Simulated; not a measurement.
CuPd: the change of pressure with volume scale

Periodic Kohn-Sham DFT of a crystal at fixed atoms, scaled to volume_scale times the given cell; pressure positive in compression, energy less spherical unpolarised free atoms, largest_vzz the field gradient of largest size among the nuclei. The results are calculated, by an electronic-structure code.

The cell before it is scaled or strained (space group Pm-3m, No. 221):
```
CELL_PARAMETERS angstrom
2.98800 0.00000 0.00000
0.00000 2.98800 0.00000
0.00000 0.00000 2.98800
ATOMIC_POSITIONS crystal
Cu 0.00000 0.00000 0.00000
Pd 0.50000 0.50000 0.50000
```

Settings of every row: method frozen-core PAW; functional PBE; relativity scalar; k mesh 14x14x14; filling fermi-dirac; smearing width 0.05 eV; wave cutoff 420 eV; paw set soft_2.

Atom start moment: 0 on all atoms.

```csv
row,volume scale,V (Å³/atom),pressure (GPa)
1,0.9405,12.545,17.02
2,0.98,13.072,8.148
3,1,13.339,?
4,1.02,13.605,1.081
5,1.06,14.139,-4.467
```

Question: what pressure should row 3 give?

Worked fit of pressure. Take u = (V_r/V)^(2/3) − 1 with V_r = 13.338 Å³ an atom, which is twice the finite (Eulerian) strain; such expansions in the strain, on which the Birch-Murnaghan equation of state is built, carry the rest volume and the bulk modulus. The shown rows have u = 0.04171, 0.01352, -0.01313, -0.03813. Least squares give pressure = 4.4072 + 265.884 × u + 872.84 × u² GPa; a straight line predicts inner rows, each left out in turn, worse (root mean square 0.88 against 0.031 GPa). The rows lie off it by 0.004, -0.013, 0.014, -0.005 (root mean square 0.01 GPa). The pressure vanishes at u = -0.0176, or V = 13.7 Å³ an atom, and there the bulk modulus at fixed shape and fractions is B = −V dP/dV = (2/3)(1 + u) dP/du = 154 GPa. The withheld row has u = -5e-05, so the fit gives 4.4072 + 265.884 × (-5e-05) + 872.84 × (-5e-05)² = 4.394 GPa.

The calculation gave 4.401 GPa. The fit lies 0.007 GPa (0.033 % of the column's range) below it; its largest miss of a shown row is 0.014 GPa.

Timing: 5 timed runs behind this (inputs of 2 atoms) needed 4.8 to 16 s of wall time each (median 5.6 s), on one thread (processor not recorded). The program was a development build.
